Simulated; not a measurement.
## Random displacements in ZrS₂

All numbers below come from DFT LDA, scalar-relativistic, plane waves, PAW. The runs took a 420 eV cutoff, a Γ-centred 6×6×6 mesh and Gaussian smearing (0.05 eV). No spin polarisation. Energies are free energies at this smearing, counted from the undisturbed cell; pressure is positive in compression.

The undisturbed cell (as given, not relaxed at this level):

```xyz
12
Lattice="1.8150 3.1437 -5.8500 1.8150 3.1437 5.8500 3.6300 -6.2873 0.0000" Properties=species:S:1:pos:R:3 pbc="T T T"
Zr    1.8150   -3.1437    0.0000
Zr    0.0000    0.0000    0.0000
Zr    3.6300    0.0000    0.0000
Zr    1.8150    3.1437    0.0000
S     1.8150   -1.0479    1.4578
S     3.6300   -4.1916    1.4578
S     3.6300    2.0958    1.4578
S     5.4450   -1.0479    1.4578
S     5.4450    1.0479   -1.4578
S     3.6300    4.1916   -1.4578
S     3.6300   -2.0958   -1.4578
S     1.8150    1.0479   -1.4578
```

The cell holds layers and no dispersion correction was added, so their binding is poorly described.

The atoms are displaced (Å, in the unstrained cell):

| atom | ux | uy | uz |
| --- | --- | --- | --- |
| Zr1 | -0.027 | -0.020 | -0.046 |
| Zr2 | 0.084 | 0.135 | 0.051 |
| Zr3 | -0.118 | -0.065 | 0.146 |
| Zr4 | 0.029 | -0.055 | 0.024 |
| S5 | -0.002 | 0.014 | -0.026 |
| S6 | 0.018 | 0.054 | -0.010 |
| S7 | 0.036 | -0.082 | 0.012 |
| S8 | 0.108 | 0.058 | -0.027 |
| S9 | -0.059 | 0.065 | -0.037 |
| S10 | -0.042 | 0.046 | 0.007 |
| S11 | 0.066 | -0.036 | -0.009 |
| S12 | -0.093 | -0.114 | -0.085 |

Strain (Voigt, engineering shear): (0.0145, 0.0029, 0.0249, 0.0000, 0.0073, -0.0001).

Task: What are the energy change, the stress and the forces?

Result: ΔE = 80.3 meV/atom; stress (xx, yy, zz, yz, xz, xy; compression positive) (-5.42, -4.72, -6.53, -0.41, -2.37, 0.87) GPa; gap on the mesh 0.67 eV.
```tsv
atom	Fx (eV/Å)	Fy	Fz
Zr1	-0.12	-0.39	-0.91
Zr2	-1.30	-0.93	-0.68
Zr3	1.84	0.15	-1.37
Zr4	0.13	1.18	-0.47
S5	-0.58	-0.33	0.30
S6	-0.16	0.08	-0.26
S7	-0.20	0.54	-0.55
S8	-0.74	-0.53	-0.62
S9	0.27	-0.07	1.21
S10	0.27	-0.35	1.00
S11	-0.17	0.15	1.18
S12	0.78	0.53	1.19
```

Cost: 1 run of about 2.8 core-minutes, on Arm Neoverse V2 (shared hosts).